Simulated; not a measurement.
Something may be wrong with this calculation of NiBi.

input.yaml

```yaml
crystal:
  lattice:
    - [4.1179380196, 0.0, 0.0]
    - [-2.0589690098, 3.5662389362, 0.0]
    - [0.0, 0.0, 5.24380966]
  atoms:
    - { symbol: Bi, position: [0.6666666667, 0.3333333333, 0.75] }
    - { symbol: Bi, position: [0.3333333333, 0.6666666667, 0.25] }
    - { symbol: Ni, position: [0.0, 0.0, 0.0], spin: 1.0 }
    - { symbol: Ni, position: [0.0, 0.0, 0.5], spin: 1.0 }
hamiltonian:
  xc: lda
  pseudopotentials: { kind: nc }
magnetization:
  spin_polarized: true
  spin_orbit: true
kpoints:
  mp_grid: { grid: [8, 8, 5] }
scf:
  occupations: { method: fermi_dirac, width: 0.05 }
  max_iter: 50
output:
  forces: true
  stress: true
  eigenvalues: true
relax:
  f_tol: 0.01
  max_steps: 40
  cell: { stress_tol: 0.05 }
```

Potentials or basis: as the typed override names.

The run is started by

```sh
$ dft run input.yaml --threads 2 --pin off --max-ram 5632MiB --backend cpu --events-out ev --progress --plain --runs-dir out
```

Output:

```text
Error: 2 input errors — fix all and re-run
  1. inconsistent input (magnetization.spin_orbit, magnetization.noncollinear): true requires noncollinear: true — spin–orbit coupling acts on 2-spinor wavefunctions; set both flags
  2. inconsistent input (magnetization.spin_orbit, hamiltonian.pseudopotentials.kind): true requires a fully-relativistic hamiltonian.pseudopotentials.kind (nc_fr or paw_fr), or kind: all_electron without datasets and paw, which then solves Dirac's equation on LAPW. paw_fr resolves this project's PAW files (source: dft) by j as it reads them
```

**Question.** How did it end, and where is the flaw?

**Answer.** The input was rejected before any iteration. The input holds a flaw that was put in on purpose: spin-orbit coupling on scalar files (magnetization = spin_polarized True, spin_orbit True; hamiltonian.pseudopotentials = kind nc).

A sound run on the same cell differs in these lines of the main input:
```diff
@@ -13 +13 @@
-  pseudopotentials: { kind: nc }
+  pseudopotentials: { kind: paw }
@@ -16 +15,0 @@
-  spin_orbit: true
@@ -21 +19,0 @@
-  max_iter: 50
```
